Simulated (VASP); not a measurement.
Set up this calculation in VASP 6.6.1, as the native input.

```yaml
Task: relaxation of cell and atoms
Functional: BEEF-vdW
Potentials_or_basis: VASP PAW PBE potentials, release 64 (Sn_d, S)
Cutoff: 600 eV
k_mesh: 8 × 8 × 5
Occupations: fermi-dirac, width 0.05 eV
Spin: no spin polarisation
Further_INCAR_settings: ALGO = Fast; EDIFF = 1e-06; IBRION = 2; EDIFFG = -0.01; NSW = 60; ISIF = 3
```

The structure of SnS2 (Berndtite-2T) lies in POSCAR:

```
SnS2
1.0
    3.6390000000      0.0000000000      0.0000000000
   -1.8195000000      3.1514664444      0.0000000000
    0.0000000000      0.0000000000      5.8680000000
Sn S
1 2
Direct
    0.0000000000      0.0000000000      0.0000000000
    0.6666666667      0.3333333333      0.7500000000
    0.3333333333      0.6666666667      0.2500000000
```

The input as run:

INCAR

```
ALGO     = Fast           # electronic algorithm
EDIFF    = 1E-6           # SCF threshold, eV
EDIFFG   = -0.01          # ionic threshold
ENCUT    = 600            # plane-wave cutoff, eV
GGA      = BF             # functional
IBRION   = 2              # ionic algorithm
ISIF     = 3              # what is computed and relaxed
ISMEAR   = -1             # smearing method
LASPH    = T              # aspherical terms in the spheres
LCHARG   = F              # write CHGCAR
LREAL    = F              # projectors in reciprocal space
LUSE_VDW = T            
LWAVE    = F              # write WAVECAR
NELM     = 100            # most SCF steps
NSW      = 60             # ionic steps
PREC     = Accurate       # precision mode
SIGMA    = 0.05           # smearing width, eV
ZAB_VDW  = -1.8867
```

KPOINTS

```
k-points
0
Gamma
  8 8 5
```

Potentials or basis: VASP PAW PBE potentials, release 64 (Sn_d, S).

Run with:

```bash
$ cat potpaw_PBE.64/Sn_d/POTCAR potpaw_PBE.64/S/POTCAR > POTCAR
$ mpirun -np 1 vasp_std > vasp.out
```

Results of the run:

- Relaxed volume: 25.56 Å³/atom
- Relaxed cell: a = 3.718 Å, b = 3.718 Å, c = 6.406 Å, α = 90.00°, β = 90.00°, γ = 120.00°
- Space group after relaxing (to 0.05 Å): P-3m1 (No. 164)
- Energy gained by relaxing: 28.6 meV/atom
- Ionic steps: 13
- Pressure after relaxing: 0.0 GPa
- Band gap on the k mesh: 1.60 eV, indirect (least direct gap 1.88 eV)

Caveat: the PAW data sets were made with another functional, which shifts forces and pressure a little; spin-orbit coupling is left out, which moves the levels of the heavy elements; an odd mesh through Γ misses points on the zone boundary, where band edges often lie; the volume moved by +14 % from the deposited cell, more than functionals usually miss.

It took 21 min on 1 thread of Intel(R) Xeon(R) Platinum 8259CL CPU @ 2.50GHz (Skylake/Cascade Lake) (shared host), peak memory 0.48 GiB.
